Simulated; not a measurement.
Wanted: the native input for a run.

| Property | Result |
| --- | --- |
| Task | relaxation of cell and atoms |
| Functional | RPBE |
| Dispersion | D3(BJ) |
| Potentials or basis | built-in PAW |
| Cutoff | 420 eV (not typed: the program's choice for these potentials) |
| k mesh | 8 × 5 × 2 |
| Occupations | fermi-dirac, width 0.05 eV |
| Spin | no spin polarisation |

The system is Te2W.

```xyz
12
Lattice="3.4960 0.0000 0.0000 0.0000 6.2820 0.0000 0.0000 0.0000 14.0700" Properties=species:S:1:pos:R:3 pbc="T T T"
W     0.0000    5.6569    7.0350
W     1.7480    0.6251    0.0000
W     1.7480    3.4011    7.2446
W     0.0000    2.8809    0.2096
Te    1.7480    5.0269    5.0652
Te    0.0000    1.2551   12.1002
Te    0.0000    5.3504    1.5575
Te    1.7480    0.9316    8.5925
Te    1.7480    2.2358    2.1823
Te    0.0000    4.0462    9.2173
Te    0.0000    1.8475    5.6772
Te    1.7480    4.4345   12.7122
```

One way to write it, as run:

input.yaml

```yaml
crystal:
  lattice:
    - [3.496, 0.0, 0.0]
    - [0.0, 6.282, 0.0]
    - [0.0, 0.0, 14.07]
  atoms:
    - { symbol: W, position: [0.0, 0.9005, 0.5] }
    - { symbol: W, position: [0.5, 0.0995, 0.0] }
    - { symbol: W, position: [0.5, 0.5414, 0.5149] }
    - { symbol: W, position: [0.0, 0.4586, 0.0149] }
    - { symbol: Te, position: [0.5, 0.8002, 0.36] }
    - { symbol: Te, position: [0.0, 0.1998, 0.86] }
    - { symbol: Te, position: [0.0, 0.8517, 0.1107] }
    - { symbol: Te, position: [0.5, 0.1483, 0.6107] }
    - { symbol: Te, position: [0.5, 0.3559, 0.1551] }
    - { symbol: Te, position: [0.0, 0.6441, 0.6551] }
    - { symbol: Te, position: [0.0, 0.2941, 0.4035] }
    - { symbol: Te, position: [0.5, 0.7059, 0.9035] }
hamiltonian:
  xc: rpbe
  pseudopotentials: { kind: paw }
  dispersion: d3bj
kpoints:
  mp_grid: { grid: [8, 5, 2] }
scf:
  occupations: { method: fermi_dirac, width: 0.05 }
output:
  forces: true
  stress: true
relax:
  f_tol: 0.01
  max_steps: 40
  cell: { stress_tol: 0.05 }
```

Potentials or basis: built-in PAW.

Run with:

```sh
$ dft run input.yaml --threads 4 --pin off --max-ram 11264MiB --backend cpu --events-out ev --progress --plain --runs-dir out
```

Results of the run:

- Relaxed volume: 19.17 Å³/atom
- Relaxed cell: a = 3.199 Å, b = 5.916 Å, c = 12.158 Å, α = 90.00°, β = 90.00°, γ = 90.00°
- Space group after relaxing (to 0.05 Å): Pmn2_1 (No. 31)
- Energy gained by relaxing: 445.7 meV/atom
- Ionic steps: 11
- Pressure after relaxing: 0.0 GPa
- Largest force after relaxing: 0.005 eV/Å

Caveat: the volume moved by over 15 %; the plane-wave basis is chosen anew once the cell has moved, so the energies of steps on either side of that aren't comparable; the volume moved by -26 % from the deposited cell, more than functionals usually miss; the PAW data sets come from PBE, with cores solved anew for the run's functional, which leaves a small shift of forces and pressure.

Run time: 6 min on 4 threads of Intel(R) Xeon(R) Processor @ 2.50GHz (Skylake/Cascade Lake), on a shared host, peak memory 1.5 GiB.
